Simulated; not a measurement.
A relaxation computed with an electronic-structure code, from input to last step.

```yaml
crystal:
  lattice:
    - [0.0, 4.1705049833, 4.1705049833]
    - [4.1705049833, 0.0, 4.1705049833]
    - [4.1705049833, 4.1705049833, 0.0]
  atoms:
    - { symbol: Ba, position: [0.25, 0.25, 0.25] }
    - { symbol: Ba, position: [0.75, 0.75, 0.75] }
    - { symbol: Ca, position: [0.5, 0.5, 0.5] }
    - { symbol: Os, position: [0.0, 0.0, 0.0], spin: 0.91 }
    - { symbol: O, position: [0.7704528393, 0.2295471607, 0.2295471607] }
    - { symbol: O, position: [0.2295471607, 0.7704528393, 0.2295471607] }
    - { symbol: O, position: [0.2295471607, 0.7704528393, 0.7704528393] }
    - { symbol: O, position: [0.7704528393, 0.2295471607, 0.7704528393] }
    - { symbol: O, position: [0.2295471607, 0.2295471607, 0.7704528393] }
    - { symbol: O, position: [0.7704528393, 0.7704528393, 0.2295471607] }
basis:
  ecutwfc: 420
kpoints:
  mp_grid: { grid: [8, 8, 8] }
hamiltonian:
  xc: pbe
scf:
  occupations: { method: gaussian, width: 0.1 }
output:
  forces: true
  stress: true
  eigenvalues: true
  populations: true
magnetization:
  spin_polarized: true
relax:
  adjacent_minimum: "off"
  f_tol: 0.01
  max_steps: 30
```

```bash
dft run input.yaml --threads 2 --pin off --max-ram 5120MiB --backend cpu --events-out ev --progress --plain --runs-dir out
```

Method: DFT PBE, scalar-relativistic, plane waves, PAW.

The volume is held at 0.97 times that of the relaxed cell.

Of 3 frames 3 are shown, positions in Å and forces in eV/Å; the SCF threshold varies from step to step.

```xyz
10
Lattice="0.0000 4.1705 4.1705 4.1705 0.0000 4.1705 4.1705 4.1705 0.0000" Properties=species:S:1:pos:R:3:forces:R:3 pbc="T T T" step=1 free_energy_over_end_meV_per_atom=1.02
Ba    2.0853    2.0853    2.0853    0.0000    0.0000    0.0000
Ba    6.2558    6.2558    6.2558    0.0000    0.0000    0.0000
Ca    4.1705    4.1705    4.1705    0.0000    0.0000    0.0000
Os    0.0000    0.0000    0.0000    0.0000    0.0000    0.0000
O     1.9147    4.1705    4.1705    0.3543    0.0000    0.0000
O     4.1705    1.9147    4.1705    0.0000    0.3543    0.0000
O     6.4264    4.1705    4.1705   -0.3543    0.0000    0.0000
O     4.1705    6.4264    4.1705    0.0000   -0.3543    0.0000
O     4.1705    4.1705    1.9147    0.0000    0.0000    0.3543
O     4.1705    4.1705    6.4264    0.0000    0.0000   -0.3543
10
Lattice="0.0000 4.1705 4.1705 4.1705 0.0000 4.1705 4.1705 4.1705 0.0000" Properties=species:S:1:pos:R:3:forces:R:3 pbc="T T T" step=2 free_energy_over_end_meV_per_atom=0.00
Ba    2.0853    2.0853    2.0853    0.0000    0.0000    0.0000
Ba    6.2558    6.2558    6.2558    0.0000    0.0000    0.0000
Ca    4.1705    4.1705    4.1705    0.0000    0.0000    0.0000
Os    0.0000    0.0000    0.0000    0.0000    0.0000    0.0000
O     1.9243    4.1705    4.1705   -0.0019    0.0000    0.0000
O     4.1705    1.9243    4.1705    0.0000   -0.0019    0.0000
O     6.4167    4.1705    4.1705    0.0019    0.0000    0.0000
O     4.1705    6.4167    4.1705    0.0000    0.0019    0.0000
O     4.1705    4.1705    1.9243    0.0000    0.0000   -0.0019
O     4.1705    4.1705    6.4167    0.0000    0.0000    0.0019
10
Lattice="0.0000 4.1705 4.1705 4.1705 0.0000 4.1705 4.1705 4.1705 0.0000" Properties=species:S:1:pos:R:3:forces:R:3 pbc="T T T" step=3 free_energy_over_end_meV_per_atom=0.00
Ba    2.0853    2.0853    2.0853    0.0000    0.0000    0.0000
Ba    6.2558    6.2558    6.2558    0.0000    0.0000    0.0000
Ca    4.1705    4.1705    4.1705    0.0000    0.0000    0.0000
Os    0.0000    0.0000    0.0000    0.0000    0.0000    0.0000
O     1.9243    4.1705    4.1705   -0.0022    0.0000    0.0000
O     4.1705    1.9243    4.1705    0.0000   -0.0022    0.0000
O     6.4167    4.1705    4.1705    0.0022    0.0000    0.0000
O     4.1705    6.4167    4.1705    0.0000    0.0022    0.0000
O     4.1705    4.1705    1.9243    0.0000    0.0000   -0.0022
O     4.1705    4.1705    6.4167    0.0000    0.0000    0.0022
```

Time: 59 s on 2 threads of Arm Neoverse V2 (shared host), peak memory 0.68 GiB.

Spin-orbit coupling is left out, which matters for the bands of heavy elements.